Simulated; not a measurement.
Space group Pm-3m (No. 221). a = 3.855 Å, b = 3.855 Å, c = 3.855 Å, α = 90.00°, β = 90.00°, γ = 90.00°
| atom | site | symmetry | x | y | z |
| --- | --- | --- | --- | --- | --- |
| Ti | 1a | m-3m | 0.0000 | 0.0000 | 0.0000 |
| Zn | 3c | 4/mm.m | 0.0000 | 0.5000 | 0.5000 |

Equation of state of this TiZn₃ structure (not necessarily the ground state), with shape and atoms relaxed at each volume where symmetry leaves them free. It has no gap at any of these volumes. Method: DFT PBEsol, scalar-relativistic, plane waves, PAW.

Settings: cutoff 420 eV, Γ-centred mesh 10×10×10 on the computed 4-atom cell, Gaussian smearing of 0.10 eV; no spin polarisation.

```tsv
V (Å³/atom)	E − E(largest V) (meV/atom)	P (GPa)
13.465	3.78	8.16
13.895	-11.93	3.72
14.324	-16.71	-0.02
14.754	-12.25	-3.18
15.184	0.00	-5.85
```

Problem. Fit a third-order Birch–Murnaghan equation to E(V).

Solution. V0 = 14.32 Å³/atom, B0 = 115 GPa, B0' = 4.6.

Spin polarisation was left out, and a magnetic state may lie lower.

One of the runs behind this, the PBEsol cell relaxation (4 atoms in its input), took 32 s on one thread of Arm Neoverse V1, with a peak memory of 0.39 GiB. The host was shared with other jobs. The program was a development build.
